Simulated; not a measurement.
# TaInSe2: properties at the relaxed cell, part 2 of 2

This session takes TaInSe2 and sets out to relax it again with other functionals.

DFT PBE+D3(BJ), scalar-relativistic, plane waves, PAW. The steps go on from the part before. Steps at another level of theory say so in their titles or inputs.

### Step 3. The cell under PBE

The input, input.yaml:

```yaml
crystal:
  lattice:
    - [3.3909761307, 0.0, 0.0]
    - [-1.6954880653, 2.9366714728, 0.0]
    - [0.0, 0.0, 9.3008384952]
  atoms:
    - { symbol: Ta, position: [0.6666666667, 0.3333333333, 0.5] }
    - { symbol: In, position: [0.3333333333, 0.6666666667, 0.0] }
    - { symbol: Se, position: [0.3333333333, 0.6666666667, 0.6810010434] }
    - { symbol: Se, position: [0.3333333333, 0.6666666667, 0.3189989566] }
basis:
  ecutwfc: 420
kpoints:
  mp_grid: { grid: [15, 15, 6] }
hamiltonian:
  xc: pbe
scf:
  occupations: { method: gaussian, width: 0.1 }
output:
  forces: true
  stress: true
  eigenvalues: true
relax:
  adjacent_minimum: "off"
  f_tol: 0.005
  max_steps: 50
  cell: { stress_tol: 0.05 }
```

Run with:

```bash
dft run input.yaml --threads 1 --pin off --max-ram 2560MiB --backend cpu --events-out ev --progress --plain --runs-dir out
```

What it wrote:

```text
Warning: RAYON_NUM_THREADS=1 ignored (pool sized by the plan → 1); use --threads N
Engine: dft, aarch64-unknown-linux-gnu
Pseudopotentials: kind: paw
Pseudopotential: Ta, paw, valence charge 13, recommended cutoff 420 eV (normal), Ta.paw
Pseudopotential: In, paw, valence charge 13, recommended cutoff 420 eV (normal), In.paw
Pseudopotential: Se, paw, valence charge 16, recommended cutoff 420 eV (normal), Se.paw
Functional definition: PBE
  parameter kappa = 0.804
  parameter beta = 0.06672455060314922
  exchange = pbe_x(kappa = kappa, mu = beta*pi^2/3)
  correlation = pbe_c(beta = beta)
Crystal: 4 atoms, lattice volume = 92.619 Å³
Basis set: ecut = 420 eV, 1855 PW (Γ), exchange–correlation on 48×48×128 points (8 copies of the dense FFT grid, shifted against one another)
Bands: 35, of which v1, the nominal top of the filled ones, is band 29 counted from 1 (28 counted from 0)
Symmetry: 12 space group operations
Space group: P-6m2 (ITA 187), of the structure as read, at distance tolerance 4.5e-5 Å
k-points: 108 of 1350 (time reversal used)
Non-local potential: Ta, projectors of the file, l = 0: 3, l = 1: 2, l = 2: 2, l = 3: 1
Non-local potential: In, projectors of the file, l = 0: 2, l = 1: 2, l = 2: 2, l = 3: 2
Non-local potential: Se, projectors of the file, l = 0: 2, l = 1: 2, l = 2: 3, l = 3: 1
PAW form: soft (Blöchl's): semilocal exchange-correlation on the pseudo side does not see the compensation charge
PAW one-centre angular grid: Ta, 590 points (default); XC on 64 Gauss nodes
PAW one-centre angular grid: In, 590 points (default); XC on 64 Gauss nodes
PAW one-centre angular grid: Se, 590 points (default); XC on 64 Gauss nodes
Initial density: superposition of atomic densities (neutral atoms: chi_scale 0, normalization atom), corrected by the library's trained network
Initial wavefunctions: pseudopotential atomic-orbital guess
Functional: x = pbe(κ = 0.804, μ = 0.2195149727645171), c = pbe(β = 0.06672455060314922)
SCF iter   1: F=—  HF=-26470.816951 eV  |F-HF|=—  |Δ(HF+E_count)|=         —  Δρ=3.91e-3  dr2=8.95e-2  ethr=1.77e-3  ⟨swp⟩=5.8  Hψ=14623  notcnv=0  defer=2
preconditioner: auto → LDOS  [metal: Δε(μ)=0.009 eV  Ē_g=11.458 eV  σ=0.100 eV  W_gap=0.05  n_scr=24 (ndim 8)  ℏωp=21.1 eV  f_vac=0.020  D(μ)=1.63/eV (n_scr^D=4)  β→1.0]
SCF iter   2: F=—  HF=-26470.817836 eV  |F-HF|=—  |Δ(HF+E_count)|=   8.85e-4  Δρ=1.97e-3  dr2=2.35e-2  ethr=1.54e-4  ⟨swp⟩=2.0  Hψ=5288  notcnv=0  defer=85
SCF iter   3: F=—  HF=-26470.815335 eV  |F-HF|=—  |Δ(HF+E_count)|=   2.50e-3  Δρ=5.99e-4  dr2=2.00e-3  ethr=4.06e-5  ⟨swp⟩=2.0  Hψ=4577  notcnv=0  defer=85
SCF iter   4: F=—  HF=-26470.815207 eV  |F-HF|=—  |Δ(HF+E_count)|=   1.28e-4  Δρ=1.51e-4  dr2=7.78e-5  ethr=3.46e-6  ⟨swp⟩=1.9  Hψ=3835  notcnv=0  defer=85
SCF iter   5: F=—  HF=-26470.815235 eV  |F-HF|=—  |Δ(HF+E_count)|=   2.76e-5  Δρ=5.44e-5  dr2=2.19e-6  ethr=1.34e-7  ⟨swp⟩=2.3  Hψ=5163  notcnv=0  defer=72
SCF iter   6: F=-26470.815235 eV  HF=-26470.815235 eV  |F-HF|=2.50e-8  |Δ(HF+E_count)|=   4.81e-7  Δρ=1.09e-5  dr2=7.90e-8  ethr=1.72e-10  ⟨swp⟩=7.3  Hψ=18017  notcnv=0
SCF 1 converged in 6 iterations: F = -26470.815235 eV  dr2 = 7.90e-8
relax step   1: F+E_penalty+E_count = -26470.81523457 eV  Δ(F+E_penalty+E_count) = +0.000e0 eV  max|allowed force component| = 3.718e-2 eV/Å  Δτ_max = 0.0000 Å  P = +2.966 GPa  Ω = 92.619 Å³  (6 SCF iters, dr2 threshold 1.00e-7 eV, accepted)
Crystal: 4 atoms, lattice volume = 100.108 Å³
Basis set: ecut = 420 eV, 1957 PW (Γ), exchange–correlation on 48×48×128 points (8 copies of the dense FFT grid, shifted against one another)
Initial density: handed on by an earlier stage of this run
Initial wavefunctions: those handed on with the density
iter 1 solved again at ethr=1.20e-3 eV; its pass at ethr=3.10e-3 eV (dr2=6.94e-1 eV) is discarded
SCF iter   1: F=—  HF=-26470.906678 eV  |F-HF|=—  |Δ(HF+E_count)|=         —  Δρ=1.02e-2  dr2=6.94e-1  ethr=1.20e-3  ⟨swp⟩=1.1  Hψ=20341  notcnv=0
preconditioner: auto → LDOS  [metal: Δε(μ)=0.043 eV  Ē_g=11.249 eV  σ=0.100 eV  W_gap=0.24  n_scr=36 (ndim 8)  ℏωp=20.3 eV  f_vac=0.049  D(μ)=1.94/eV (n_scr^D=4)  β→1.0]
SCF iter   2: F=—  HF=-26470.871620 eV  |F-HF|=—  |Δ(HF+E_count)|=   3.51e-2  Δρ=8.13e-3  dr2=2.97e-1  ethr=1.20e-3  ⟨swp⟩=3.1  Hψ=5797  notcnv=0  defer=1
SCF iter   3: F=—  HF=-26470.836857 eV  |F-HF|=—  |Δ(HF+E_count)|=   3.48e-2  Δρ=1.14e-3  dr2=4.83e-3  ethr=5.11e-4  ⟨swp⟩=2.1  Hψ=5422  notcnv=0  defer=108
SCF iter   4: F=—  HF=-26470.836517 eV  |F-HF|=—  |Δ(HF+E_count)|=   3.40e-4  Δρ=2.37e-4  dr2=1.28e-4  ethr=8.32e-6  ⟨swp⟩=2.0  Hψ=6509  notcnv=0  defer=109
SCF iter   5: F=—  HF=-26470.836456 eV  |F-HF|=—  |Δ(HF+E_count)|=   6.08e-5  Δρ=9.79e-5  dr2=7.64e-6  ethr=2.20e-7  ⟨swp⟩=2.0  Hψ=6676  notcnv=0  defer=109
SCF iter   6: F=—  HF=-26470.836459 eV  |F-HF|=—  |Δ(HF+E_count)|=   2.74e-6  Δρ=3.36e-5  dr2=7.95e-7  ethr=1.32e-8  ⟨swp⟩=2.0  Hψ=5125  notcnv=0  defer=109
SCF iter   7: F=-26470.836459 eV  HF=-26470.836459 eV  |F-HF|=6.11e-10  |Δ(HF+E_count)|=   5.63e-7  Δρ=6.83e-6  dr2=3.04e-8  ethr=6.90e-10  ⟨swp⟩=8.8  Hψ=16781  notcnv=0
SCF 2 converged in 7 iterations: F = -26470.836459 eV  dr2 = 3.04e-8
relax step   2: F+E_penalty+E_count = -26470.83645938 eV  Δ(F+E_penalty+E_count) = -2.122e-2 eV  max|allowed force component| = 6.013e-2 eV/Å  Δτ_max = 0.0488 Å  P = -1.265 GPa  Ω = 100.108 Å³  energy of the carried Pulay correction = -1.406e-3 eV  (7 SCF iters, dr2 threshold 4.00e-7 eV, accepted)
Crystal: 4 atoms, lattice volume = 97.951 Å³
Basis set: ecut = 420 eV, 1885 PW (Γ), exchange–correlation on 48×48×128 points (8 copies of the dense FFT grid, shifted against one another)
iter 1 solved again at ethr=8.29e-5 eV; its pass at ethr=3.10e-3 eV (dr2=4.81e-2 eV) is discarded
SCF iter   1: F=—  HF=-26470.864413 eV  |F-HF|=—  |Δ(HF+E_count)|=         —  Δρ=2.79e-3  dr2=4.82e-2  ethr=8.29e-5  ⟨swp⟩=1.4  Hψ=17349  notcnv=0
preconditioner: auto → LDOS  [metal: Δε(μ)=0.021 eV  Ē_g=11.200 eV  σ=0.100 eV  W_gap=0.12  n_scr=36 (ndim 8)  ℏωp=20.6 eV  f_vac=0.035  D(μ)=2.04/eV (n_scr^D=4)  β→1.0]
SCF iter   2: F=—  HF=-26470.861322 eV  |F-HF|=—  |Δ(HF+E_count)|=   3.09e-3  Δρ=2.10e-3  dr2=1.75e-2  ethr=8.29e-5  ⟨swp⟩=2.0  Hψ=5254  notcnv=0
SCF iter   3: F=—  HF=-26470.859157 eV  |F-HF|=—  |Δ(HF+E_count)|=   2.17e-3  Δρ=2.81e-4  dr2=2.21e-4  ethr=3.03e-5  ⟨swp⟩=2.0  Hψ=4562  notcnv=0
SCF iter   4: F=—  HF=-26470.859150 eV  |F-HF|=—  |Δ(HF+E_count)|=   7.25e-6  Δρ=8.63e-5  dr2=1.25e-5  ethr=3.80e-7  ⟨swp⟩=2.0  Hψ=4812  notcnv=0
SCF iter   5: F=-26470.859148 eV  HF=-26470.859148 eV  |F-HF|=5.19e-8  |Δ(HF+E_count)|=   2.05e-6  Δρ=1.98e-5  dr2=3.53e-7  ethr=6.90e-10  ⟨swp⟩=5.1  Hψ=19819  notcnv=0
SCF 3 converged in 5 iterations: F = -26470.859148 eV  dr2 = 3.53e-7
relax step   3: F+E_penalty+E_count = -26470.85914805 eV  Δ(F+E_penalty+E_count) = -2.269e-2 eV  max|allowed force component| = 5.663e-2 eV/Å  Δτ_max = 0.0094 Å  P = -0.167 GPa  Ω = 97.951 Å³  energy of the carried Pulay correction = -1.013e-3 eV  (5 SCF iters, dr2 threshold 4.00e-7 eV, accepted)
Crystal: 4 atoms, lattice volume = 97.900 Å³
Basis set: ecut = 420 eV, 1879 PW (Γ), exchange–correlation on 48×48×128 points (8 copies of the dense FFT grid, shifted against one another)
iter 1 solved again at ethr=2.13e-6 eV; its pass at ethr=3.10e-3 eV (dr2=1.23e-3 eV) is discarded
SCF iter   1: F=—  HF=-26470.860190 eV  |F-HF|=—  |Δ(HF+E_count)|=         —  Δρ=7.08e-4  dr2=1.14e-3  ethr=2.13e-6  ⟨swp⟩=2.3  Hψ=16958  notcnv=0
preconditioner: auto → LDOS  [metal: Δε(μ)=0.006 eV  Ē_g=11.241 eV  σ=0.100 eV  W_gap=0.04  n_scr=36 (ndim 8)  ℏωp=20.6 eV  f_vac=0.039  D(μ)=1.87/eV (n_scr^D=4)  β→1.0]
SCF iter   2: F=—  HF=-26470.860075 eV  |F-HF|=—  |Δ(HF+E_count)|=   1.15e-4  Δρ=3.69e-4  dr2=2.68e-4  ethr=1.96e-6  ⟨swp⟩=2.0  Hψ=6800  notcnv=0
SCF iter   3: F=—  HF=-26470.860009 eV  |F-HF|=—  |Δ(HF+E_count)|=   6.65e-5  Δρ=5.97e-5  dr2=1.89e-5  ethr=4.62e-7  ⟨swp⟩=2.0  Hψ=4933  notcnv=0
SCF iter   4: F=—  HF=-26470.860011 eV  |F-HF|=—  |Δ(HF+E_count)|=   1.83e-6  Δρ=1.30e-5  dr2=2.84e-7  ethr=3.27e-8  ⟨swp⟩=2.1  Hψ=4601  notcnv=0
SCF iter   5: F=-26470.860011 eV  HF=-26470.860011 eV  |F-HF|=3.56e-8  |Δ(HF+E_count)|=   5.18e-8  Δρ=4.81e-6  dr2=2.31e-8  ethr=4.34e-10  ⟨swp⟩=5.2  Hψ=15927  notcnv=0
SCF 4 converged in 5 iterations: F = -26470.860011 eV  dr2 = 2.31e-8
relax step   4: F+E_penalty+E_count = -26470.86001057 eV  Δ(F+E_penalty+E_count) = -8.625e-4 eV  max|allowed force component| = 3.008e-2 eV/Å  Δτ_max = 0.0075 Å  P = +0.145 GPa  Ω = 97.900 Å³  energy of the carried Pulay correction = -1.003e-3 eV  (5 SCF iters, dr2 threshold 2.52e-7 eV, accepted)
Crystal: 4 atoms, lattice volume = 98.026 Å³
iter 1 solved again at ethr=7.72e-8 eV; its pass at ethr=3.10e-3 eV (dr2=4.48e-5 eV) is discarded
SCF iter   1: F=—  HF=-26470.860097 eV  |F-HF|=—  |Δ(HF+E_count)|=         —  Δρ=1.36e-4  dr2=4.21e-5  ethr=7.72e-8  ⟨swp⟩=2.0  Hψ=16981  notcnv=0
preconditioner: auto → LDOS  [metal: Δε(μ)=0.010 eV  Ē_g=11.233 eV  σ=0.100 eV  W_gap=0.05  n_scr=36 (ndim 8)  ℏωp=20.5 eV  f_vac=0.039  D(μ)=1.87/eV (n_scr^D=4)  β→1.0]
SCF iter   2: F=—  HF=-26470.860090 eV  |F-HF|=—  |Δ(HF+E_count)|=   7.10e-6  Δρ=8.85e-5  dr2=1.31e-5  ethr=7.27e-8  ⟨swp⟩=2.0  Hψ=5227  notcnv=0
SCF iter   3: F=—  HF=-26470.860088 eV  |F-HF|=—  |Δ(HF+E_count)|=   2.18e-6  Δρ=1.07e-5  dr2=2.13e-7  ethr=2.26e-8  ⟨swp⟩=2.0  Hψ=4769  notcnv=0
SCF iter   4: F=-26470.860088 eV  HF=-26470.860088 eV  |F-HF|=8.88e-9  |Δ(HF+E_count)|=   1.27e-8  Δρ=2.54e-6  dr2=7.00e-9  ethr=2.31e-10  ⟨swp⟩=5.1  Hψ=15886  notcnv=0
SCF 5 converged in 4 iterations: F = -26470.860088 eV  dr2 = 7.00e-9
relax step   5: F+E_penalty+E_count = -26470.86008767 eV  Δ(F+E_penalty+E_count) = -7.711e-5 eV  max|allowed force component| = 4.425e-3 eV/Å  Δτ_max = 0.0007 Å  P = +0.002 GPa  Ω = 98.026 Å³  energy of the carried Pulay correction = -1.026e-3 eV  (4 SCF iters, dr2 threshold 1.34e-7 eV, accepted)
Initial wavefunctions: pseudopotential atomic-orbital guess (no wavefunctions were taken with the density)
iter 1 solved again at ethr=1.00e-7 eV; its pass at ethr=3.10e-3 eV (dr2=5.83e-5 eV) is discarded
SCF iter   1: F=—  HF=-26470.854674 eV  |F-HF|=—  |Δ(HF+E_count)|=         —  Δρ=6.97e-4  dr2=1.80e-5  ethr=1.00e-7  ⟨swp⟩=3.1  Hψ=23375  notcnv=0
preconditioner: auto → LDOS  [metal: Δε(μ)=0.009 eV  Ē_g=11.232 eV  σ=0.100 eV  W_gap=0.05  n_scr=36 (ndim 8)  ℏωp=20.5 eV  f_vac=0.039  D(μ)=1.87/eV (n_scr^D=4)  β→1.0]
SCF iter   2: F=—  HF=-26470.861168 eV  |F-HF|=—  |Δ(HF+E_count)|=   6.49e-3  Δρ=4.03e-5  dr2=1.41e-5  ethr=3.11e-8  ⟨swp⟩=2.0  Hψ=5366  notcnv=0
SCF iter   3: F=—  HF=-26470.861162 eV  |F-HF|=—  |Δ(HF+E_count)|=   5.74e-6  Δρ=2.15e-5  dr2=2.58e-7  ethr=2.43e-8  ⟨swp⟩=2.0  Hψ=4124  notcnv=0
SCF iter   4: F=—  HF=-26470.861170 eV  |F-HF|=—  |Δ(HF+E_count)|=   8.19e-6  Δρ=6.20e-6  dr2=1.59e-7  ethr=4.45e-10  ⟨swp⟩=2.0  Hψ=5635  notcnv=0
SCF iter   5: F=—  HF=-26470.861170 eV  |F-HF|=—  |Δ(HF+E_count)|=   2.24e-9  Δρ=1.01e-6  dr2=1.57e-9  ethr=2.75e-10  ⟨swp⟩=2.0  Hψ=4596  notcnv=0
SCF iter   6: F=—  HF=-26470.861170 eV  |F-HF|=—  |Δ(HF+E_count)|=  8.84e-10  Δρ=4.38e-7  dr2=1.91e-10  ethr=2.71e-12  ⟨swp⟩=2.0  Hψ=5958  notcnv=0
SCF iter   7: F=-26470.861170 eV  HF=-26470.861170 eV  |F-HF|=7.28e-12  |Δ(HF+E_count)|=  7.28e-11  Δρ=8.77e-8  dr2=9.73e-12  ethr=1.00e-12  ⟨swp⟩=4.6  Hψ=13496  notcnv=0
SCF 6 converged in 7 iterations: F = -26470.861170 eV  dr2 = 9.73e-12
relax step   6: F+E_penalty+E_count = -26470.86117031 eV  Δ(F+E_penalty+E_count) = -1.083e-3 eV  max|allowed force component| = 4.632e-3 eV/Å  Δτ_max = 0.0000 Å  P = +0.003 GPa  Ω = 98.026 Å³  stress off target by 1.33e-2 GPa  SCF on the basis re-selected at this cell (its energy is not comparable with the rows above)  (7 SCF iters)
basis re-selected at this cell: Δ(F+E_penalty+E_count) = -1.083e-3 eV, ΔP = +0.002 GPa vs the last step (what re-selecting the basis moved, of the pressure what is left beyond the Pulay correction that the steps carried, after the strain that the cell walked since its last selection, with what the two solves' SCF thresholds leave and, on support functions, any second-order correction that the steps lacked; it is no measure of the basis error at this ecutwfc). This SCF's stress stands 1.33e-2 GPa from its target on what of the cell is left free (relax.cell.stress_tol is 5.00e-2 GPa) and its largest allowed force component is 4.63e-3 eV/Å (relax.f_tol is 5.00e-3 eV/Å): within both
SCF converged after 7 iterations
Free energy (F): -26470.861170 eV
Harris-Foulkes:  -26470.861170 eV  (|F-HF|=7.28e-12)
Internal energy: -26470.851813 eV  (E = F + TS)
E sigma→0 (E₀):  -26470.856492 eV
Entropy (-TS):   -0.009358 eV (-2.339 meV/atom)
Fermi energy:    10.183754 eV
--- Per-component energies (eV) ---
  E_band       = -948.235998
  E_kinetic    = 844.276580
  E_local      = -7996.954540  (includes V_loc(G=0)·N_el)
  E_nonlocal   = -811.194146
  E_hartree    = 3744.849963
  E_xc         = -643.308875
  E_vxc        = -500.929270  (∫ρ·V_xc dr)
  E_paw        = -16370.795129  (= ΣΔE_a)
  E_vpaw       = 26.866249  (= ΣTr[D̂ρ^β])
  E_aug_tail   = -0.000958  (compensation charges beyond the density's cutoff)
  E_ewald      = -5237.724706
  E_smearing   = -0.009358  (= −TS)
  E_closure    = -0.000000  (closes the sum)
  Σ components = -26470.861170   (vs F -26470.861170, Δ=0.00e0)
--- Forces (eV/Å), atoms counted from 1 ---
  atom   1  Ta    -0.00000000    -0.00000000     0.00000000
  atom   2  In    -0.00000000    -0.00000000     0.00000000
  atom   3  Se     0.00000000    -0.00000000    -0.00463229
  atom   4  Se     0.00000000    -0.00000000     0.00463229
  max |Σ_I F_I| component: 7.86e-17 eV/Å
--- Stress (GPa, compression-positive) ---
        0.011494       0.000000      -0.000000
        0.000000       0.011494      -0.000000
       -0.000000      -0.000000      -0.013342
  P = ⅓ Tr σ = 0.0032 GPa (0.032 kbar)
--- Band table (eV; the first three rows and the last of 108) ---
  k-point 0: bands = ["-57.8549", "-37.3289", "-37.3289", "-37.3279", "-37.3279", "-37.3274", "-37.3254", "-37.3157", "-37.3157", "-37.3155", "-37.3155", "-24.3726", "-24.2896", "-24.2896", "-4.4438", "-4.2208", "-4.2208", "-4.1043", "-4.1043", "-4.0775", "-3.1179", "2.7633", "5.1901", "6.9419", "8.0953", "8.0953", "9.1022", "9.1022", "10.8862", "13.0038", "13.1859", "13.1859", "13.2021", "13.2021", "14.5224"]
  k-point 1: bands = ["-57.8550", "-37.3289", "-37.3289", "-37.3279", "-37.3279", "-37.3274", "-37.3254", "-37.3157", "-37.3157", "-37.3155", "-37.3155", "-24.3727", "-24.2896", "-24.2896", "-4.4249", "-4.2208", "-4.2208", "-4.1047", "-4.1043", "-4.1043", "-3.1110", "2.8482", "4.8666", "7.3481", "8.0958", "8.0958", "9.1010", "9.1010", "10.6777", "12.8430", "13.1792", "13.1792", "13.2112", "13.2112", "14.7160"]
  k-point 2: bands = ["-57.8550", "-37.3289", "-37.3289", "-37.3279", "-37.3279", "-37.3274", "-37.3254", "-37.3157", "-37.3157", "-37.3155", "-37.3155", "-24.3727", "-24.2896", "-24.2896", "-4.3740", "-4.2208", "-4.2208", "-4.1715", "-4.1043", "-4.1043", "-3.0978", "3.0778", "4.3172", "8.0970", "8.0970", "8.1402", "9.0987", "9.0987", "10.1045", "12.6394", "13.1721", "13.1721", "13.2230", "13.2230", "15.0003"]
  k-point 107: bands = ["-57.8457", "-37.3295", "-37.3293", "-37.3284", "-37.3283", "-37.3262", "-37.3241", "-37.3144", "-37.3144", "-37.3143", "-37.3142", "-24.4482", "-24.4203", "-24.3226", "-4.1876", "-4.1875", "-4.1649", "-4.1299", "-4.1298", "-2.4522", "-2.2582", "5.2951", "5.3073", "6.1092", "6.1111", "6.6673", "6.9657", "9.5874", "10.3361", "10.6028", "10.7150", "12.2975", "13.2257", "13.9423", "15.1629"]
--- Relaxed structure (5 steps of the walk, 5 accepted, 1 SCFs on fresh bases) ---
  F+E_penalty+E_count = -26470.86117031 eV   max|allowed force component| = 4.632e-3 eV/Å   (the final SCF, on the basis selected at the relaxed cell)
  cell:  # Å, volume = 98.0261 Å³
    - [3.4489483453812713, -2.936103532078209e-11, 0.0]
    - [-1.7244741726652082, 2.9868768834551673, 0.0]
    - [0.0, 0.0, 9.515629271653909]
  atoms:
    - { symbol: Ta, position: [0.6666666666666665, 0.33333333333333326, 0.5000000000000001] }
    - { symbol: In, position: [0.3333333333333333, 0.6666666666666666, 5.828518434359667e-21] }
    - { symbol: Se, position: [0.3333333333333333, 0.6666666666666666, 0.6760325152290716] }
    - { symbol: Se, position: [0.3333333333333333, 0.6666666666666666, 0.3239674847709285] }
```

Run time: 2.7 min. Hardware: 1 thread of Arm Neoverse V2, shared host; peak memory 0.56 GiB.

Relaxation path:

| step | energy from step 1 (eV/cell) | largest force component (eV/Å) | pressure (GPa) | volume (Å³) |
| --- | --- | --- | --- | --- |
| 1 | 0.0000 | 0.0372 | 2.97 | 92.62 |
| 2 | -0.0212 | 0.0601 | -1.26 | 100.11 |
| 3 | -0.0439 | 0.0566 | -0.17 | 97.95 |
| 4 | -0.0448 | 0.0301 | 0.15 | 97.90 |
| 5 | -0.0449 | 0.0044 | 0.00 | 98.03 |
| 6 | -0.0459 | 0.0046 | 0.00 | 98.03 |

Step 1 is the start. Step 6 repeats the geometry before it on a plane-wave basis chosen anew for that cell, so its energy need not be comparable with the rows above.

|  | before | after | change |
| --- | --- | --- | --- |
| a (Å) | 3.391 | 3.449 | +1.7 % |
| b (Å) | 3.391 | 3.449 | +1.7 % |
| c (Å) | 9.301 | 9.516 | +2.3 % |
| volume (Å³/atom) | 23.15 | 24.51 | +5.8 % |
| shortest distance (Å) | 2.582 | 2.602 | +0.8 % |
| space group (0.01 Å) | P-6m2 | P-6m2 | same |

Forces and stress were held to the start's 12 operations: a distortion of lower symmetry was not tested.

### Step 4. Variant: dr2_threshold 1.0e-09

The input, input.yaml:

```yaml
crystal:
  lattice:
    - [3.4489483454, 0.0, 0.0]
    - [-1.7244741727, 2.9868768835, 0.0]
    - [0.0, 0.0, 9.5156292717]
  atoms:
    - { symbol: Ta, position: [0.6666666667, 0.3333333333, 0.5] }
    - { symbol: In, position: [0.3333333333, 0.6666666667, 0.0] }
    - { symbol: Se, position: [0.3333333333, 0.6666666667, 0.6760325152] }
    - { symbol: Se, position: [0.3333333333, 0.6666666667, 0.3239674848] }
basis:
  ecutwfc: 420
kpoints:
  mp_grid: { grid: [15, 15, 6] }
hamiltonian:
  xc: pbe
scf:
  occupations: { method: gaussian, width: 0.1 }
  convergence: { dr2_threshold: 1.0e-09 }
output:
  forces: true
  eigenvalues: true
  stress: true
```

Run with:

```bash
dft run input.yaml --threads 1 --pin off --max-ram 2560MiB --backend cpu --events-out ev --progress --plain --runs-dir out
```

What it wrote, shortened:

```text
Warning: output.stress: scf.convergence.dr2_threshold = 1e-9 eV is looser than the 4e-10 eV advised for a printed stress (1e-10 eV for each atom of the cell: 4). What an SCF threshold leaves in a stress goes as its square root, and in the free energy as the threshold itself, and one [...]
Warning: RAYON_NUM_THREADS=1 ignored (pool sized by the plan → 1); use --threads N
[...]
[... 5 set-up lines as earlier in the session ...]
[...]
Crystal: 4 atoms, lattice volume = 98.026 Å³
Basis set: ecut = 420 eV, 1879 PW (Γ), exchange–correlation on 48×48×128 points (8 copies of the dense FFT grid, shifted against one another)
Bands: 35, of which v1, the nominal top of the filled ones, is band 29 counted from 1 (28 counted from 0)
[... 1 set-up line as earlier in the session ...]
Space group: P-6m2 (ITA 187), of the structure as read, at distance tolerance 4.6e-5 Å
k-points: 108 of 1350 (time reversal used)
[...]
SCF iter   1: F=—  HF=-26470.861104 eV  |F-HF|=—  |Δ(HF+E_count)|=         —  Δρ=3.58e-3  dr2=7.65e-2  ethr=1.77e-3  ⟨swp⟩=5.9  Hψ=14528  notcnv=0  defer=4
[...]
SCF iter   8: F=-26470.861170 eV  HF=-26470.861170 eV  |F-HF|=1.27e-10  |Δ(HF+E_count)|=   2.07e-9  Δρ=5.05e-7  dr2=2.38e-10  ethr=1.72e-12  ⟨swp⟩=8.2  Hψ=15745  notcnv=0
[...]
SCF converged after 8 iterations
Free energy (F): -26470.861170 eV
[...]
E sigma→0 (E₀):  -26470.856492 eV
Entropy (-TS):   -0.009358 eV (-2.339 meV/atom)
Fermi energy:    10.183750 eV
[...]
--- Forces (eV/Å), atoms counted from 1 ---
  atom   1  Ta    -0.00000000     0.00000000     0.00000000
  atom   2  In     0.00000000     0.00000000     0.00000000
  atom   3  Se     0.00000000     0.00000000    -0.00462983
  atom   4  Se     0.00000000     0.00000000     0.00462983
[...]
--- Stress (GPa, compression-positive) ---
        0.011467      -0.000000      -0.000000
        0.000000       0.011467      -0.000000
       -0.000000      -0.000000      -0.013363
  P = ⅓ Tr σ = 0.0032 GPa (0.032 kbar)
--- Band table (eV; the first three rows and the last of 108) ---
[...]
```

Run time: 26 s. Hardware: 1 thread of Arm Neoverse V2, shared host; peak memory 0.53 GiB.

```tsv
run	ending	energy change	pressure (GPa)	gap (eV)	force (eV/Å)	cycles	time
step 3	converged	0	0.0	0.00	0.00	-	2.7 min
variant	converged	0.0 meV/atom	0.0	0.00	0.00	8	26 s
```

The changed convergence setting doesn't alter the result here (within 0.5 meV/atom).

### Step 5. Relaxed cells side by side

Lengths are those of the vectors of the cell that was run.

```tsv
functional	a (Å)	b (Å)	c (Å)	volume (Å³/atom)	against the listed cell	gap on the mesh (eV)
PBE+D3(BJ)	3.391	3.391	9.301	23.15	-3.4 %	0.00
PBEsol	3.384	3.384	9.264	22.97	-4.1 %	0.00
PBE	3.449	3.449	9.516	24.51	+2.3 %	0.00
```

### Step 6. Summary of results

The summary covers parts 1 to 2.

| quantity | value |
| --- | --- |
| step 4, run with dr2_threshold 1.0e-09 (against step 3) | 0.0 meV/atom |

**Reading.** The volumes rise in the order PBEsol, PBE+D3(BJ), PBE, over 6.7 %. The runs treat Ta without spin-orbit coupling.
